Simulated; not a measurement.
# LaTl3: properties at the relaxed cell

The task here is to estimate one member of a computed series from the others.

Computed with an electronic-structure code (DFT PBE, scalar-relativistic, plane waves, PAW, unless a step's input says otherwise).

## Starting point

The structure is cubic, space group Pm-3m (No. 221). The conventional cell has a = 4.902 Å, b = 4.902 Å, c = 4.902 Å, α = 90.00°, β = 90.00°, γ = 90.00°. La (site symmetry m-3m) is surrounded by 12 Tl at 3.47 Å. Around Tl (site symmetry 4/mmm) lie 4 La at 3.47 Å and 8 Tl at 3.47 Å.

Coordinates:

```xyz
4
Lattice="4.9018 0.0000 0.0000 0.0000 4.9018 0.0000 0.0000 0.0000 4.9018" Properties=species:S:1:pos:R:3 pbc="T T T"
La    0.0000    0.0000    0.0000
Tl    0.0000    2.4509    2.4509
Tl    2.4509    0.0000    2.4509
Tl    2.4509    2.4509    0.0000
```

This cell was relaxed beforehand with the same method: volume 29.44 Å³/atom, gap on the mesh none (metal).

The first run:

Contents of input.yaml:

```yaml
crystal:
  lattice:
    - [4.9017661918, 0.0, 0.0]
    - [0.0, 4.9017661918, 0.0]
    - [0.0, 0.0, 4.9017661918]
  atoms:
    - { symbol: La, position: [0.0, 0.0, 0.0] }
    - { symbol: Tl, position: [0.0, 0.5, 0.5] }
    - { symbol: Tl, position: [0.5, 0.0, 0.5] }
    - { symbol: Tl, position: [0.5, 0.5, 0.0] }
basis:
  ecutwfc: 420
kpoints:
  mp_grid: { grid: [10, 10, 10] }
hamiltonian:
  xc: pbesol
scf:
  occupations: { method: gaussian, width: 0.1 }
output:
  forces: true
  stress: true
  eigenvalues: true
relax:
  adjacent_minimum: "off"
  f_tol: 0.005
  max_steps: 50
  cell: { stress_tol: 0.05 }
```

Started as:

```
$ dft run input.yaml --threads 2 --pin off --max-ram 5120MiB --backend cpu --events-out ev --progress --plain --runs-dir out
```

Among the steps run: Relaxing with PBEsol; Relaxing with LDA; Relaxing with PBE+D3(BJ).

One of the session's tables, all rows but one given; the rest of the session is left out.

It belongs to the step «One structure, several functionals». 

```
functional  a (Å)  b (Å)  c (Å)  volume (Å³/atom)
       PBE  4.902  4.902  4.902             29.44
    PBEsol  4.793  4.793  4.793             27.53
       LDA  4.738  4.738  4.738             26.60
PBE+D3(BJ)      ?      ?      ?                 ?
```

Estimate the missing values for PBE+D3(BJ).

**Answer.** a (Å): 4.825; b (Å): 4.825; c (Å): 4.825; volume (Å³/atom): 28.09. In the column «a (Å)» it lies between PBEsol (4.793) and PBE (4.902).

Wall time of the runs with 4 atoms in the input, where recorded: PBE cell relaxation, 57 s; LDA cell relaxation, 58 s; PBEsol cell relaxation, 59 s; PBE+D3(BJ) cell relaxation, 67 s; PBE single point with spin-orbit coupling, 2.1 min. They ran on 2 threads (processor not recorded). Each time covers all that its run computed. The program was a development build.
